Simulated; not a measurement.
The geometry is COD entry 1528370, unchecked; take it as a test cell. The listed cell was then made from it by scaling, straining or moving an atom.

An input for Sr2NCl: DFT, PBEsol, PAW with the program's default frozen-core files, scalar-relativistic. The PAW files were made with PBE; their cores are remade for this functional.

Command: `dft run input.yaml --threads 1 --pin off --max-ram 4096MiB --backend cpu --events-out ev --progress --plain --runs-dir out` The run took 9.2 s on 1 thread of Arm Neoverse V2 (shared host), peak memory 0.44 GiB.

```yaml
crystal:
  lattice:
    - [1.9637416038, 1.1337667435, 6.9659]
    - [-1.9637416038, 1.1337667435, 6.9659]
    - [0.0, -2.2675334871, 6.9659]
  atoms:
    - { symbol: Sr, position: [0.2308, 0.2308, 0.2308] }
    - { symbol: Sr, position: [0.7692, 0.7692, 0.7692] }
    - { symbol: "N", position: [0.5, 0.5, 0.5] }
    - { symbol: Cl, position: [0.0, 0.0, 0.0] }
kpoints:
  mp_grid: { grid: [9, 9, 9] }
scf:
  occupations: { method: fermi_dirac, width: 0.02 }
hamiltonian:
  xc: pbesol
  pseudopotentials: { kind: paw }
output:
  forces: true
  stress: true
  eigenvalues: true
  efg: { contact_densities: true }
```

Set-up and iterations as logged by the program (the results part is left out, to be predicted):

```
basis.fft_grid_basis auto: the FFT boxes are laid along the combinations [[1, 0, -1], [0, 1, -1], [0, 0, 1]] of the cell's own vectors, 3.927, 3.927 and 7.326 Å long. The dense box has 27×27×50 points. Along the cell's own vectors, as sized, it would have 50×50×50, 3.43 times as many. Of the 12 symmetry operations that the crystal satisfies within crystal.symmetry.tolerance (time reversal apart; of a slab, those that keep its plane) the dense box along the cell's own vectors carries 12, and the one as laid loses 8 of those. basis.fft_grid_basis: typed keeps the cell's own vectors: state it where this run's energies or levels are differenced outside the engine with another run's, or held beside a run that keeps those vectors.
Engine: dft
Pseudopotentials: kind: paw
Pseudopotential: Sr, paw, valence charge 10, recommended cutoff 420 eV (normal)
Pseudopotential: N, paw, valence charge 5, recommended cutoff 420 eV (normal)
Pseudopotential: Cl, paw, valence charge 7, recommended cutoff 420 eV (normal)
Functional definition: PBEsol
  exchange = pbesol_x
  correlation = pbesol_c
Crystal: 4 atoms, lattice volume = 93.054 Å³
Basis set: ecut = 420 eV, 1823 PW (Γ), FFT grids on a1−a3, a2−a3, a3, exchange–correlation on 54×54×100 points (8 copies of the dense FFT grid, shifted against one another)
Bands: 20, of which v1, the nominal top of the filled ones, is band 16 counted from 1 (15 counted from 0)
Symmetry: 12 space group operations
Space group: R-3m (ITA 166), of the structure as read, at distance tolerance 4.5e-5 Å
k-points: 85 of 729
Non-local potential: Sr, projectors of the file, l = 0: 3, l = 1: 2, l = 2: 2
Non-local potential: N, projectors of the file, l = 0: 2, l = 1: 2, l = 2: 1
Non-local potential: Cl, projectors of the file, l = 0: 2, l = 1: 2, l = 2: 2
PAW form: soft (Blöchl's): semilocal exchange-correlation on the pseudo side does not see the compensation charge
PAW frozen core: Sr, regenerated for the run's functional, and the local potential with it (the file was generated under x = pbe(κ = 0.804, μ = 0.2195149727645171), c = pbe(β = 0.06672455060314922))
PAW frozen core: N, regenerated for the run's functional, and the local potential with it (the file was generated under x = pbe(κ = 0.804, μ = 0.2195149727645171), c = pbe(β = 0.06672455060314922))
PAW frozen core: Cl, regenerated for the run's functional, and the local potential with it (the file was generated under x = pbe(κ = 0.804, μ = 0.2195149727645171), c = pbe(β = 0.06672455060314922))
PAW one-centre angular grid: Sr, 110 points (default); XC on 64 Gauss nodes
PAW one-centre angular grid: N, 110 points (default); XC on 64 Gauss nodes
PAW one-centre angular grid: Cl, 110 points (default); XC on 64 Gauss nodes
Initial density: superposition of atomic densities (neutral atoms: chi_scale 0, normalization atom), corrected by the library's trained network
Initial wavefunctions: pseudopotential atomic-orbital guess
Functional: x = pbesol(κ = 0.804, μ = 0.12345679012345678), c = pbesol(β = 0.046)
SCF iter   1: F=—  HF=-8429.693323 eV  |F-HF|=—  |Δ(HF+E_count)|=         —  Δρ=8.88e-3  dr2=1.03e-1  ethr=1.77e-3  ⟨swp⟩=10.2  Hψ=11227  notcnv=0
SCF iter   2: F=—  HF=-8429.680645 eV  |F-HF|=—  |Δ(HF+E_count)|=   1.27e-2  Δρ=5.13e-3  dr2=2.86e-2  ethr=3.22e-4  ⟨swp⟩=2.8  Hψ=3445  notcnv=0
SCF iter   3: F=—  HF=-8429.675692 eV  |F-HF|=—  |Δ(HF+E_count)|=   4.95e-3  Δρ=1.03e-3  dr2=1.21e-3  ethr=8.94e-5  ⟨swp⟩=2.7  Hψ=2699  notcnv=0
SCF iter   4: F=—  HF=-8429.675656 eV  |F-HF|=—  |Δ(HF+E_count)|=   3.63e-5  Δρ=3.23e-4  dr2=9.32e-5  ethr=3.77e-6  ⟨swp⟩=2.5  Hψ=2594  notcnv=0
SCF iter   5: F=—  HF=-8429.675709 eV  |F-HF|=—  |Δ(HF+E_count)|=   5.35e-5  Δρ=5.88e-5  dr2=3.63e-6  ethr=2.91e-7  ⟨swp⟩=2.4  Hψ=2508  notcnv=0
SCF iter   6: F=—  HF=-8429.675713 eV  |F-HF|=—  |Δ(HF+E_count)|=   3.50e-6  Δρ=1.68e-5  dr2=2.58e-7  ethr=1.14e-8  ⟨swp⟩=2.1  Hψ=2319  notcnv=0
SCF iter   7: F=-8429.675713 eV  HF=-8429.675713 eV  |F-HF|=7.63e-9  |Δ(HF+E_count)|=   3.55e-7  Δρ=2.59e-6  dr2=9.26e-9  ethr=3.13e-10  ⟨swp⟩=7.0  Hψ=8807  notcnv=0
```

(1) What pressure will this run report?

(2) How large will the largest force be?

Results:

(1) -2.21 GPa (positive in compression).

(2) 0.159 eV/Å.
